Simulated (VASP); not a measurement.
# CsBr (P1) in VASP: a series of runs

Runs on CsBr. Level: PBE. Tasks: single point.

Everything below comes from runs of VASP 6.6.1. Logs are shortened: lines on timing, memory, paths and dates and some standing lists are left out, and cuts for length are marked.

**1. The cell of the first run**

The typed cell holds 16 atoms: a = 8.651 Å, b = 8.651 Å, c = 8.651 Å, α = 90.00°, β = 90.00°, γ = 90.00°.

**2. Single point, PBE**

Input file INCAR:

```
PREC     = Accurate       # precision mode
ENCUT    = 400            # plane-wave cutoff, eV
EDIFF    = 1E-6           # SCF threshold, eV
ISMEAR   = -1             # smearing method
SIGMA    = 0.05           # smearing width, eV
LREAL    = False          # projectors in reciprocal space
LASPH    = True           # aspherical terms in the spheres
NELM     = 120            # most SCF steps
ALGO     = Normal         # electronic algorithm
ISIF     = 2              # what is computed and relaxed
LWAVE    = False          # write WAVECAR
LCHARG   = False          # write CHGCAR
GGA      = PE             # functional
NBANDS   = 78             # bands
GGA_COMPAT= False
```

Input file KPOINTS:

```
Automatic mesh
0
Gamma
  1 1 1
```

Input file POSCAR:

```
CsBr
1.0
    8.6512440000      0.0000000000      0.0000000000
    0.0000000000      8.6512440000      0.0000000000
    0.0000000000      0.0000000000      8.6512440000
Cs Br
8 8
Direct
    0.0430920686     -0.0146106155     -0.0118248890
    0.0024851917      0.0440052321      0.5082390463
    0.0240312260      0.5127701866      0.0022655701
   -0.0464210696      0.5302127648      0.5028756558
    0.5010840060     -0.0239387538      0.0000115590
    0.5219480574     -0.0098251766      0.5057422956
    0.5442916649      0.4666612108     -0.0123219273
    0.4330013117      0.5044823611      0.4649620332
    0.2323365287      0.2150095408      0.2016704187
    0.2862478506      0.2739374823      0.7332124721
    0.1966306811      0.7590700251      0.3121516397
    0.2692676336      0.7133540564      0.7905568263
    0.7120132087      0.2616155549      0.3009278203
    0.8094096063      0.2659964278      0.8016997324
    0.7068116447      0.6986278505      0.2043521140
    0.7481698586      0.7961513974      0.7220233298
```

Potentials or basis: VASP PAW PBE potentials, release 64 (Cs_sv, Br).

Launch:

```sh
> cat potpaw_PBE.64/Cs_sv/POTCAR potpaw_PBE.64/Br/POTCAR > POTCAR
> mpirun -np 1 vasp_gam > vasp.out
```

OUTCAR:

```text
PREC = Accurate
   ENCUT = 400
   EDIFF = 1E-6
   ISMEAR = -1
   LREAL = False
   LASPH = True
   NELM = 120
   ISIF = 2
   GGA = PE

 ion  position               nearest neighbor table
   1  0.043  0.985  0.988-
   2  0.002  0.044  0.508-
   3  0.024  0.513  0.002-
   4  0.954  0.530  0.503-
   5  0.501  0.976  0.000-
   6  0.522  0.990  0.506-
[... 8 lines left out ...]
  15  0.707  0.699  0.204-
  16  0.748  0.796  0.722-

  LATTYP: Found a simple cubic cell.
 ALAT       =     8.6512440000

  Lattice vectors:

 A1 = (   8.6512440000,   0.0000000000,   0.0000000000)
 A2 = (   0.0000000000,   8.6512440000,   0.0000000000)
 A3 = (   0.0000000000,   0.0000000000,   8.6512440000)

Analysis of symmetry for initial positions (statically):
=====================================================================
 Subroutine PRICEL returns:
 Original cell was already a primitive cell.

 Routine SETGRP: Setting up the symmetry group for a
 simple cubic supercell.

 Subroutine GETGRP returns: Found  1 space group operations
 (whereof  1 operations were pure point group operations)
 out of a pool of 48 trial point group operations.

The static configuration has the point symmetry C_1 .

Analysis of symmetry for dynamics (positions and initial velocities):
=====================================================================
 Subroutine PRICEL returns:
 Original cell was already a primitive cell.

 Routine SETGRP: Setting up the symmetry group for a
 simple cubic supercell.

 Subroutine GETGRP returns: Found  1 space group operations
 (whereof  1 operations were pure point group operations)
 out of a pool of 48 trial point group operations.

The dynamic configuration has the point symmetry C_1 .

 Subroutine INISYM returns: Found  1 space group operations
 (whereof  1 operations are pure point group operations),
 and found     1 'primitive' translations

----------------------------------------------------------------------------------------

                                     Primitive cell

  volume of cell :     647.4939

  direct lattice vectors                    reciprocal lattice vectors
     8.651244000  0.000000000  0.000000000     0.115590313  0.000000000  0.000000000
     0.000000000  8.651244000  0.000000000     0.000000000  0.115590313  0.000000000
     0.000000000  0.000000000  8.651244000     0.000000000  0.000000000  0.115590313

  length of vectors
     8.651244000  8.651244000  8.651244000     0.115590313  0.115590313  0.115590313

  position of ions in fractional coordinates (direct lattice)
     0.043092069  0.985389385  0.988175111
     0.002485192  0.044005232  0.508239046
     0.024031226  0.512770187  0.002265570
     0.953578930  0.530212765  0.502875656
     0.501084006  0.976061246  0.000011559
     0.521948057  0.990174823  0.505742296
[... 8 lines left out ...]
     0.706811645  0.698627851  0.204352114
     0.748169859  0.796151397  0.722023330

  ion indices of the primitive-cell ions
   primitive index   ion index
                 1           1
                 2           2
                 3           3
                 4           4
                 5           5
                 6           6
[... 8 lines left out ...]
                15          15
                16          16

----------------------------------------------------------------------------------------

 KPOINTS: Automatic mesh

Automatic generation of k-mesh.
 Grid dimensions read from file:
 generate k-points for:    1    1    1

 Generating k-lattice:

  Cartesian coordinates                     Fractional coordinates (reciprocal lattice)
     0.115590313  0.000000000  0.000000000     1.000000000  0.000000000  0.000000000
     0.000000000  0.115590313  0.000000000     0.000000000  1.000000000  0.000000000
     0.000000000  0.000000000  0.115590313     0.000000000  0.000000000  1.000000000

  Length of vectors
     0.115590313  0.115590313  0.115590313

  Shift w.r.t. Gamma in fractional coordinates (k-lattice)
     0.000000000  0.000000000  0.000000000

 Subroutine IBZKPT returns following result:
 ===========================================

 Found      1 irreducible k-points:

 Following reciprocal coordinates:
            Coordinates               Weight
  0.000000  0.000000  0.000000      1.000000
   k-points           NKPTS =      1   k-points in BZ     NKDIM =      1   number of bands    NBANDS=     78
   number of dos      NEDOS =    301   number of ions     NIONS =     16
   total plane-waves  NPLWV = 175616
   dimension x,y,z NGX =    56 NGY =   56 NGZ =   56
   dimension x,y,z NGXF=   112 NGYF=  112 NGZF=  112
   ions per type =               8   8
   NGX,Y,Z   is equivalent  to a cutoff of  10.76, 10.76, 10.76 a.u.
   NGXF,Y,Z  is equivalent  to a cutoff of  21.52, 21.52, 21.52 a.u.
 SYSTEM =  unknown system
   PREC   = accura    normal or accurate (medium, high low for compatibility)
   ISTART =      0    job   : 0-new  1-cont  2-samecut
   ICHARG =      2    charge: 1-file 2-atom 10-const
   ISPIN  =      1    spin polarized calculation?
   LNONCOLLINEAR =      F non collinear calculations
   LSORBIT =      F    spin-orbit coupling
   LASPH  =      T    aspherical Exc in radial PAW
   ENCUT  =  400.0 eV  29.40 Ry    5.42 a.u.  14.11 14.11 14.11*2*pi/ulx,y,z
   NELM   =    120;   NELMIN=  2; NELMDL= -5     # of ELM steps
   EDIFF  = 0.1E-05   stopping-criterion for ELM
   LREAL  =      F    real-space projection
   EDIFFG = 0.1E-04   stopping-criterion for IOM
   NSW    =      0    number of steps for IOM
   IBRION =     -1    ionic relax: 0-MD 1-quasi-New 2-CG
   NFREE  =      0    steps in history (QN), initial steepest desc. (CG)
   ISIF   =      2    stress and relaxation
   ISYM   =      2    0-nonsym 1-usesym 2-fastsym
   POTIM  = 0.5000    time-step for ionic-motion
   TEBEG  =    0.0;   TEEND  =   0.0 temperature during run
   PSTRESS=    0.0 pullay stress
   NELECT =     128.0000    total number of electrons
   NUPDOWN=      -1.0000    fix difference up-down
   EMIN   =  10.00;   EMAX   =-10.00  energy-range for DOS
   EFERMI =   0.00;   METHOD = LEGACY
   ISMEAR =    -1;   SIGMA  =   0.05  broadening in eV -4-tet -1-fermi 0-gaus
   EFERMI_NEDOS =   21; number of points for ismear=-14 and -15
   IALGO  =     38    algorithm
   IMIX   =      4    mixing-type and parameters
     AMIX     =   0.40;   BMIX     =  1.00
     AMIX_MAG =   1.60;   BMIX_MAG =  1.00
  volume/ion in A,a.u.               =      40.47       273.09
  Fermi-wavevector in a.u.,A,eV,Ry     =   0.953673  1.802181 12.374399  0.909493
  Thomas-Fermi vector in A             =   2.082350
   LORBIT       =      0    0 simple, 1 ext, 2 COOP (PROOUT), +10 PAW based schemes
   GGA     = PE    functional components
   LHFCALC =     F    Hartree Fock is set to
   AEXX    =    0.0000 exact exchange contribution
   IVDW    =     0    specifies the selected vdW correction
   LEPSILON=     F    determine dielectric tensor
   LRPA    =     F    only Hartree local field effects (RPA)
 non-spin polarized calculation
  energy-cutoff  :      400.00
  volume of cell :      647.49
 maximum number of plane-waves:      5877
   NGX = 29   NGY = 29   NGZ = 29

 number of electron     127.9999975 magnetization

 Free energy of the ion-electron system (eV)
  ---------------------------------------------------
  ext. energy  EPLUGINS =         0.00000000
  ---------------------------------------------------
  free energy    TOTEN  =       -45.90984027 eV

  energy without entropy =      -45.90984027  energy(sigma->0) =      -45.90984027

 E-fermi :   0.9268     XC(G=0):  -7.8663

 val. band max:       -0.3046336746   @ k =   0.0000   0.0000   0.0000
 cond. band min:       3.9473998575   @ k =   0.0000   0.0000   0.0000
 fundamental gap:      4.2520335321
 Fermi energy:         0.9268475668

 k-point     1 :       0.0000    0.0000    0.0000
  band No.  band energies     occupation
      1     -20.2744      2.00000
      2     -20.2142      2.00000
      3     -20.1642      2.00000
      4     -20.1530      2.00000
      5     -20.1221      2.00000
      6     -19.9811      2.00000
[... 68 lines left out ...]
     75       5.5079      0.00000
     76       5.6135      0.00000
 [bands above 76 left out]

------------------------ aborting loop because EDIFF is reached ----------------------------------------

  FORCE on cell =-STRESS in cart. coord.  units (eV):
  Direction    XX          YY          ZZ          XY          YZ          ZX
  --------------------------------------------------------------------------------------
  -------------------------------------------------------------------------------------
  Total       11.1492852     12.3394763     11.0942018      0.5643936      0.6886204      0.8543648
  in kB       27.5881085     30.5331511     27.4518086      1.3965517      1.7039418      2.1140645
  external PRESSURE =      28.5243561 kB  Pullay stress =       0.0000000 kB

 VOLUME and BASIS-vectors are now :
 -----------------------------------------------------------------------------
  energy-cutoff  :      400.00
  volume of cell :      647.49
      direct lattice vectors                 reciprocal lattice vectors
     8.651244000  0.000000000  0.000000000     0.115590313  0.000000000  0.000000000
     0.000000000  8.651244000  0.000000000     0.000000000  0.115590313  0.000000000
     0.000000000  0.000000000  8.651244000     0.000000000  0.000000000  0.115590313

 POSITION                                       TOTAL-FORCE (eV/Angst)
 -----------------------------------------------------------------------------------
      0.37280      8.52484      8.54894        -0.540935     -0.283554     -0.293752
      0.02150      0.38070      4.39690         0.090550      0.139380      0.017959
      0.20790      4.43610      0.01960         0.050333     -0.096358      0.295752
      8.24964      4.58700      4.35050        -0.155863     -0.232681      0.156762
      4.33500      8.44414      0.00010         0.158350      0.181724      0.015261
      4.51550      8.56624      4.37530        -0.600287      0.194610     -0.268116
[... 8 lines left out ...]
      6.11480      6.04400      1.76790         0.465043      0.840738      0.625199
      6.47260      6.88770      6.24640         0.352728     -0.346343      0.296188
 -----------------------------------------------------------------------------------
    total drift:                               -0.000404     -0.000953      0.000486

  FREE ENERGIE OF THE ION-ELECTRON SYSTEM (eV)
  ---------------------------------------------------
  free  energy   TOTEN  =       -45.9098402730 eV

  energy  without entropy=      -45.9098402729  energy(sigma->0) =      -45.90984027
```

Wall time 40 s (1 thread of Intel Xeon 6975P-C (Granite Rapids), shared host); peak memory 0.37 GiB.

What came out:

| Item | Value |
| --- | --- |
| Free energy | -45.9098 eV |
| Pressure | 2.9 GPa |
| Largest force | 1.146 eV/Å |

Forces on the atoms (eV/Å):
```
Cs  -0.541 -0.284 -0.294
Cs   0.091  0.139  0.018
Cs   0.050 -0.096  0.296
Cs  -0.156 -0.233  0.157
Cs   0.158  0.182  0.015
Cs  -0.600  0.195 -0.268
Cs  -0.672 -0.438 -0.483
Cs   0.349 -0.069  0.016
Br   0.299  0.525  0.445
Br  -0.178 -0.538 -0.032
Br   0.051  0.322 -0.349
Br   0.155  0.341 -0.184
Br   0.212 -0.193 -0.038
Br  -0.036 -0.347 -0.220
Br   0.465  0.841  0.625
Br   0.353 -0.346  0.296
```

Caveat: the k points lie up to 0.73 Å⁻¹ apart; spin-orbit coupling is left out, which moves the levels of the heavy elements; forces of over 1 eV/Å act on the atoms, so gaps and moduli don't describe the material at rest.

**3. Single point, PBE**

Input file INCAR:

```
SYSTEM = CsBr
ALGO = Normal ; EDIFF = 1E-6
ENCUT = 400 ; GGA = PE
GGA_COMPAT = .False. ; ISIF = 2
ISMEAR = -1 ; LASPH = .True.
LCHARG = .False. ; LREAL = .False.
LWAVE = .False. ; NBANDS = 78
NELM = 120 ; PREC = Accurate
SIGMA = 0.05
```

Input file KPOINTS:

```
k-points
0
Gamma
  1 1 1
  0 0 0
```

Input file POSCAR:

```
CsBr
1.0
    8.6512440000      0.0000000000      0.0000000000
    0.0000000000      8.6512440000      0.0000000000
    0.0000000000      0.0000000000      8.6512440000
Cs Br
8 8
Direct
   -0.0140557820     -0.0006704238      0.0018610040
    0.0598064278     -0.0011212260      0.4715275630
    0.0077561100      0.4963679212      0.0090391625
    0.0210605550      0.4786016901      0.5154981180
    0.5203875882      0.0061262866     -0.0004970383
    0.4757234913      0.0028319627      0.4914322148
    0.4593790211      0.5095914530     -0.0187718668
    0.5331718768      0.5219596164      0.5087707618
    0.2580206962      0.2724810443      0.2556510948
    0.2014854742      0.2690595711      0.7612546820
    0.2496519576      0.7384718313      0.2048029162
    0.2351800504      0.7663984509      0.7092274822
    0.7516144499      0.2518134964      0.2611531937
    0.7267856507      0.2393875378      0.7426215236
    0.7280802622      0.7600872198      0.2785842129
    0.7440201663      0.6795323308      0.8219164781
```

Potentials or basis: VASP PAW PBE potentials, release 64 (Cs_sv, Br).

Launch:

```sh
> cat potpaw_PBE.64/Cs_sv/POTCAR potpaw_PBE.64/Br/POTCAR > POTCAR
> mpirun -np 1 vasp_gam > vasp.out
```

Wall time 41 s (1 thread of Intel Xeon 6975P-C (Granite Rapids), shared host); peak memory 0.37 GiB.

Results (log left out):

| Quantity | Value |
| --- | --- |
| Free energy | -45.9448 eV |
| Pressure | 2.4 GPa |
| Largest force | 0.952 eV/Å |

Forces in eV/Å, atoms in the order of the input:
```
Cs   0.018 -0.003 -0.090
Cs  -0.895  0.173 -0.192
Cs  -0.190 -0.209  0.360
Cs  -0.441  0.349 -0.402
Cs  -0.126 -0.006  0.055
Cs   0.598  0.250 -0.040
Cs   0.055 -0.482  0.154
Cs  -0.182 -0.281 -0.059
Br   0.149 -0.237  0.046
Br   0.478 -0.551  0.154
Br  -0.106  0.470  0.315
Br   0.208 -0.194  0.392
Br   0.063 -0.044 -0.104
Br  -0.025 -0.279 -0.084
Br   0.254  0.256  0.005
Br   0.142  0.790 -0.512
```

Stress tensor (GPa, compression positive):
```
 2.54 -0.12 -0.03
-0.12  2.30 -0.47
-0.03 -0.47  2.38
```

Levels at points of the mesh, in eV from the Fermi level:
| k point | band 62 | band 63 | band 64 | band 65 | band 66 | band 67 |
| --- | --- | --- | --- | --- | --- | --- |
| (0.00, 0.00, 0.00) | -1.42 | -1.33 | -1.24 | 2.90 | 3.54 | 3.67 |

Caveat: the k points lie up to 0.73 Å⁻¹ apart; spin-orbit coupling is left out, which moves the levels of the heavy elements.

**4. Single point, PBE**

Input file INCAR:

```
  ALGO = Normal
  EDIFF = 1E-6
  ENCUT = 400
  GGA = PE
  GGA_COMPAT = False
  ISIF = 2
  ISMEAR = -1
  LASPH = True
  LCHARG = False
  LREAL = False
  LWAVE = False
  NBANDS = 78
  NELM = 120
  PREC = Accurate
  SIGMA = 0.05
```

Input file KPOINTS:

```
k-points
0
Gamma
  1 1 1
```

Input file POSCAR:

```
CsBr
1.0
    8.6512440000      0.0000000000      0.0000000000
    0.0000000000      8.6512440000      0.0000000000
    0.0000000000      0.0000000000      8.6512440000
Cs Br
8 8
Direct
    0.0462476841     -0.0262505600     -0.0231989758
   -0.0340297881      0.0189105752      0.4706606356
   -0.0157318416      0.5014192179     -0.0193382593
   -0.0101603885      0.5200986124      0.4990842935
    0.5314149040      0.0080104087      0.0102181837
    0.5010146518      0.0204016902      0.4876177345
    0.4678517910      0.5180295458      0.0730761957
    0.5120882037      0.5100075781      0.5198674318
    0.2043405550      0.2536629414      0.2181189202
    0.2488428254      0.1729693441      0.7249593238
    0.2680654944      0.7578563268      0.2926862310
    0.2634187638      0.6911144802      0.7857713873
    0.7544695306      0.2427858930      0.2475366548
    0.7208327496      0.2532930524      0.7401825680
    0.7643987385      0.7608269978      0.2223842028
    0.7778072148      0.7500077446      0.7384255952
```

Launch:

```sh
> cat potpaw_PBE.64/Cs_sv/POTCAR potpaw_PBE.64/Br/POTCAR > POTCAR
> mpirun -np 1 vasp_gam > vasp.out
```

Run time: 37 s. Hardware: 1 thread of Intel Xeon 6975P-C (Granite Rapids), shared host; peak memory 0.4 GiB.

It converged, with:

```yaml
Free_energy: -46.2704 eV
Pressure: 2.4 GPa
Largest_force: 0.613 eV/Å
```

Forces in eV/Å, atoms in the order of the input:
```
Cs  -0.305 -0.057  0.195
Cs   0.289 -0.146  0.274
Cs  -0.246 -0.304  0.144
Cs   0.199 -0.186 -0.145
Cs  -0.150  0.044 -0.246
Cs   0.115 -0.176 -0.078
Cs   0.361 -0.307 -0.389
Cs  -0.058  0.008  0.137
Br   0.277  0.028  0.168
Br  -0.075  0.418 -0.079
Br  -0.267  0.185  0.084
Br   0.191  0.011 -0.170
Br  -0.299  0.391 -0.116
Br   0.221  0.071  0.165
Br   0.018 -0.216  0.134
Br  -0.271  0.234 -0.076
```

Stress tensor (GPa, compression positive):
```
 2.34 -0.05 -0.03
-0.05  2.29 -0.10
-0.03 -0.10  2.42
```

Levels at points of the mesh, in eV from the Fermi level:
| k point | band 62 | band 63 | band 64 | band 65 | band 66 | band 67 |
| --- | --- | --- | --- | --- | --- | --- |
| (0.00, 0.00, 0.00) | -1.38 | -1.34 | -1.32 | 3.01 | 3.70 | 3.75 |

Caveat: the k points lie up to 0.73 Å⁻¹ apart; spin-orbit coupling is left out, which moves the levels of the heavy elements.

**5. The runs side by side**

```csv
cell,pressure (GPa),largest force (eV/Å)
"as given, atomic positions A",2.9,1.15
"as given, atomic positions B",2.4,0.95
"as given, atomic positions C",2.4,0.61
```

Alike in all rows: task single point; level PBE; potentials or basis VASP PAW PBE potentials, release 64 (Cs_sv, Br); no spin polarisation; k mesh 1 × 1 × 1; cutoff (eV) 400; smearing fermi-dirac 0.05 eV.

Caveats: all runs use coarse meshes; spin-orbit coupling is left out, which moves the levels of the heavy elements; forces of over 1 eV/Å act on the atoms, so gaps and moduli don't describe the material at rest (at least some runs).

Absolute energies hang on the potentials; compare differences alone.
